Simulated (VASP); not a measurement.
Write the native input for VASP 6.6.1 that does the following.

| Quantity | Value |
| --- | --- |
| Task | relaxation of cell and atoms |
| Functional | PBEsol |
| Potentials or basis | VASP PAW PBE potentials, release 64 (Fe) |
| Cutoff | 600 eV |
| k mesh | 12 × 12 × 7 |
| Occupations | gaussian, width 0.03 eV |
| Spin | no spin polarisation |
| Further INCAR settings | ALGO = Normal; EDIFF = 1e-07; IBRION = 2; EDIFFG = -0.005; NSW = 90; ISIF = 3 |

The structure of Fe lies in POSCAR:

```
Fe                                      
1.0
    2.4253573179     -0.0000000000     -0.0000000000
   -1.2126786540      2.1004210508      0.0000000000
   -0.0000000000      0.0000000000      3.8440695377
  Fe            
     2
Direct
     0.3333333300000021    0.6666666699999979    0.2500000000000000
     0.6666666699999979    0.3333333300000021    0.7500000000000000
```

This isn't the form of Fe at room conditions, which is bcc.

These files were run (other wordings do the same):

INCAR

```
SYSTEM = Fe
PREC = Accurate
ENCUT = 600
EDIFF = 1E-7
ISMEAR = 0
SIGMA = 0.03
LREAL = .False.
LASPH = .True.
NELM = 80
ALGO = Normal
ISIF = 3
LWAVE = .False.
LCHARG = .False.
GGA = PS
IBRION = 2
NSW = 90
EDIFFG = -0.005
```

KPOINTS

```
regular mesh
0
Gamma
  12 12 7
  0 0 0
```

Potentials or basis: VASP PAW PBE potentials, release 64 (Fe).

Launch:

```bash
$ cat potpaw_PBE.64/Fe/POTCAR > POTCAR
$ mpirun -np 1 vasp_std > vasp.out
```

It gave:

```json
{"Pressure after relaxing": "0.0 GPa", "Band gap on the k mesh": "none (metal or under the smearing width)"}
```

Caveat: the relaxation stopped at its first step, so nothing moved; the PAW data sets were made with another functional, which shifts forces and pressure a little; the run has no spin polarisation.

Run time: 17 s on 1 thread of Intel(R) Xeon(R) Platinum 8259CL CPU @ 2.50GHz (Skylake/Cascade Lake) (shared host), peak memory 0.15 GiB.
